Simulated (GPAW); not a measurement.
The system is Os.

```
CELL_PARAMETERS angstrom
2.73410 0.00000 0.00000
-1.36705 2.36780 0.00000
0.00000 0.00000 4.31970
ATOMIC_POSITIONS crystal
Os 0.66667 0.33333 0.75000
Os 0.33333 0.66667 0.25000
```

| Quantity | Value |
| --- | --- |
| Program | GPAW 26.7.0 |
| Task | relaxation of cell and atoms |
| Functional | RPBE |
| Potentials or basis | the program's PAW data sets (release 1.2.1) made for this functional |
| Cutoff | 600 eV |
| Basis | pw |
| k mesh | 8 × 8 × 5 |
| Occupations | fermi-dirac, width 0.05 eV |
| Spin | no spin polarisation |

At the start: pressure 10.8 GPa; volume 13.98 Å³/atom.

Problem. Where does the relaxation end?

Solution. Over 3 steps the energy falls by 12.3 meV/atom and the volume is 14.35 Å³/atom (+2.6 %); space group P6_3/mmc (No. 194, to 0.05 Å).

The path:
```tsv
step	energy change (eV)	largest force (eV/Å)	pressure (GPa)	volume (Å³)
1	0.0000	0.0000	10.80	27.96
2	-0.0233	0.0001	2.37	28.54
3	-0.0246	0.0001	0.09	28.70
```

Final structure:
```yaml
crystal:
  lattice:
    - [2.75758, 0.00000, 0.00000]
    - [-1.37879, 2.38814, 0.00000]
    - [0.00000, 0.00000, 4.35837]
  atoms:
    - { symbol: Os, position: [0.66667, 0.33333, 0.75000] }
    - { symbol: Os, position: [0.33333, 0.66667, 0.25000] }
```

Caveat: the real-space grid changes only in steps as the cell moves.

Run time: the RPBE cell relaxation behind this (2 atoms in its input) needed 52 s on one thread of Arm Neoverse V1. The host was shared with other jobs, which can slow a run.
